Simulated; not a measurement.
**Trial inputs on CdAg**

The reference input for the program (plane-wave DFT with PAW):

```yaml
crystal:
  lattice:
    - [3.33, 0.0, 0.0]
    - [0.0, 3.33, 0.0]
    - [0.0, 0.0, 3.33]
  atoms:
    - { symbol: Cd, position: [0.5, 0.5, 0.5] }
    - { symbol: Ag, position: [0.0, 0.0, 0.0] }
basis:
  ecutwfc: 420
kpoints:
  mp_grid: { grid: [4, 4, 4] }
hamiltonian:
  xc: pbe
scf:
  occupations: { method: gaussian, width: 0.1 }
output:
  forces: true
  stress: true
  eigenvalues: true
```

Command:

```bash
dft run input.yaml --threads 1 --pin off --max-ram 1331MiB --backend cpu --events-out ev --progress --plain --runs-dir out
```

The run converges in 6 SCF iterations on 10 irreducible k-points: pressure 3.49 GPa, no gap.

Settings here are deliberately varied, not converged. Each trial's input is given as a difference from the reference's; energies are extrapolated to zero smearing where there is one, and pressure is positive in compression. Charged cells sit in a uniform background, and their pressures hang on that convention.

Problem. Trial 1:

```diff
 basis:
-  ecutwfc: 420
+  ecutwfc: "25 Ry"
 kpoints:
-  mp_grid: { grid: [4, 4, 4] }
+  mp_grid: { grid: [6, 6, 6] }
 hamiltonian:
+  hubbard: { sites: [{ species: Ag, l: d, u_eff: 3.5 }], projectors: atomic }
+  dispersion: d3bjatm
```

What does the program give?

Solution. The run converges in 7 SCF iterations on 20 irreducible k-points: pressure 1.64 GPa, no gap. It warns that the cutoff lies under the recommended one, 420 eV for these potentials; that the count of filled bands differs between k-points. Under a U the state reached may not be the lowest.

Problem. Trial 2:

```diff
 kpoints:
-  mp_grid: { grid: [4, 4, 4] }
+  mp_grid: { kspacing: 1.3 }
```

How does this run end?

Solution. The run converges in 6 SCF iterations on 4 irreducible k-points: energy 112 meV per atom above the reference, pressure -0.04 GPa, no gap.

Problem. Trial 3:

```diff
 basis:
-  ecutwfc: 420
+  ecutrho_ratio: 3
 kpoints:
-  mp_grid: { grid: [4, 4, 4] }
+  mp_grid: { grid: [2.5, 2, 2] }
 hamiltonian:
+  pseudopotentials: { kind: nc }
 scf:
-  occupations: { method: gaussian, width: 0.1 }
+  occupations: { method: fermi_dirac, width: 0.021 }
+  mixing: { beta: 0.74, ndim: 1 }
+  initial_density: { chi_scale: 0, normalization: atom }
+  max_iter: 97
```

How does this run end?

Solution. The program refuses the input:

```text
Error: YAML parse error: error: line 12 column 21: invalid u32
```

Next try, with these keys changed back:

```diff
 kpoints:
-  mp_grid: { grid: [2.5, 2, 2] }
+  mp_grid: { grid: [4, 4, 4] }
```

The run converges in 12 SCF iterations on 10 irreducible k-points: at 1071 eV, the cutoff that these potentials take when none is typed, pressure 3.50 GPa, no gap. It warns that the density cutoff lies under the recommended one.

Problem. Trial 4:

```diff
 scf:
-  occupations: { method: gaussian, width: 0.1 }
+  occupations: { method: fermi_dirac, width: "300 K" }
```

What happens?

Solution. The run converges in 6 SCF iterations on 10 irreducible k-points: energy 0.72 meV per atom above the reference, pressure 3.49 GPa, no gap.

Problem. Trial 5:

```diff
 kpoints:
-  mp_grid: { grid: [4, 4, 4] }
+  mp_grid: { grid: [4, 4, 4], shift: [0.5, 0.5, 0] }
 scf:
+  eigensolver: { mixed_precision: false }
+  max_iter: 80
```

What happens?

Solution. The run converges in 6 SCF iterations on 9 irreducible k-points: energy 23.4 meV per atom above the reference, pressure 4.21 GPa, no gap. It warns that the mesh lowers the symmetry.

Problem. Trial 6 (volume scaled):

```diff
 crystal:
   lattice:
-    - [3.33, 0.0, 0.0]
-    - [0.0, 3.33, 0.0]
-    - [0.0, 0.0, 3.33]
+    - [3.3629724414, 0.0, 0.0]
+    - [0.0, 3.3629724414, 0.0]
+    - [0.0, 0.0, 3.3629724414]
+total_charge: -1
 kpoints:
-  mp_grid: { grid: [4, 4, 4] }
+  mp_grid: { grid: [1, 4, 2] }
 hamiltonian:
+  dispersion: d3bjatm
```

What does the program give?

Solution. The run converges in 8 SCF iterations on 6 irreducible k-points: pressure -6.07 GPa (with the neutralising background of the charged cell), no gap. It warns that the mesh lowers the symmetry.

Problem. Trial 7 (volume scaled):

```diff
 crystal:
   lattice:
-    - [3.33, 0.0, 0.0]
-    - [0.0, 3.33, 0.0]
-    - [0.0, 0.0, 3.33]
+    - [3.4059543755, 0.0, 0.0]
+    - [0.0, 3.4059543755, 0.0]
+    - [0.0, 0.0, 3.4059543755]
 scf:
-  occupations: { method: gaussian, width: 0.1 }
+  occupations: { method: gaussian, width: "0.005 Ry" }
+  eigensolver: { real_solve: false }
+  convergence: { dr2_threshold: "1e-12 eV" }
+  max_iter: 92
+accuracy: low
```

What happens?

Solution. The run converges in 9 SCF iterations on 10 irreducible k-points: energy 2.68 meV per atom below the reference, pressure -2.25 GPa, no gap.

Problem. Trial 8:

```diff
 scf:
-  occupations: { method: gaussian, width: 0.1 }
+  occupations: { method: tetrahedron_uncorrected }
+  max_iter: 300
```

What does the program give?

Solution. The run converges in 6 SCF iterations on 10 irreducible k-points: energy 349 meV per atom above the reference, pressure 5.35 GPa, no gap. It warns that the printed bands weren't solved further after the SCF.

Wall-clock times with 2 atoms in the input, where recorded: PBE single point (7 runs), 1.2 to 4.3 s each; PBE+D3(BJ)+ATM single point, 2.2 s; PBE+D3(BJ)+ATM+U single point, 2.6 s. They ran on one thread (processor not recorded). Each time covers all that its run computed. The program was a development build.
